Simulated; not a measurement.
Runs of the program on BeCo. It takes space group Pm-3m (No. 221, cubic). The conventional cell has a = 2.606 Å, b = 2.606 Å, c = 2.606 Å, α = 90.00°, β = 90.00°, γ = 90.00°. Co (site symmetry m-3m) is surrounded by 8 Be at 2.26 Å. Around Be (site symmetry m-3m) lie 8 Co at 2.26 Å.

| level | cutoff (eV) | gap on the mesh (eV) | pressure (GPa) | moment (μB) |
| --- | --- | --- | --- | --- |
| r2SCAN0 | 500 | none | -14.0 | 0.42 |
| r2SCAN | 500 | none | -7.8 | (b) |
| LDA | 420 | none | (a) | 0.32 |
| PBEsol | 420 | none | -9.3 | 0.34 |
| HSE06 | 420 | none | (c) | 0.35 |
| PBE0 | 420 | none | -9.3 | 0.34 |

Alike in all rows: task projected density of states; potentials or basis built-in PAW; spin collinear, ferromagnetic start; cell as given; k mesh 6 × 6 × 6; smearing fermi-dirac 0.05 eV; the mesh is coarse, so values aren't converged.

**Question.** Fill in the values left out.

**Answer.** (a) -15.8; (b) 0.41; (c) -9.0.

Caveats: all runs use coarse meshes; the PAW data sets come from PBE, with cores solved anew for the run's functional, which leaves a small shift of forces and pressure; the density of states is complete only up to the lowest level of the last band computed; the magnetic or orbital state may not be the lowest (some runs); the thresholds are loose for stress (some runs).

A gap of «none» marks a metal or a gap under the smearing width.

Run times: 6 timed runs behind this (inputs of 2 atoms) took 1.6 to 46 s of wall time each (median 15 s), on 2 threads of Arm Neoverse V1. Launch command: `dft run input.yaml --threads 2 --pin off --max-ram 5632MiB --backend cpu --events-out ev --progress --plain --runs-dir out`. The hosts were shared with other jobs. The program was a development build.
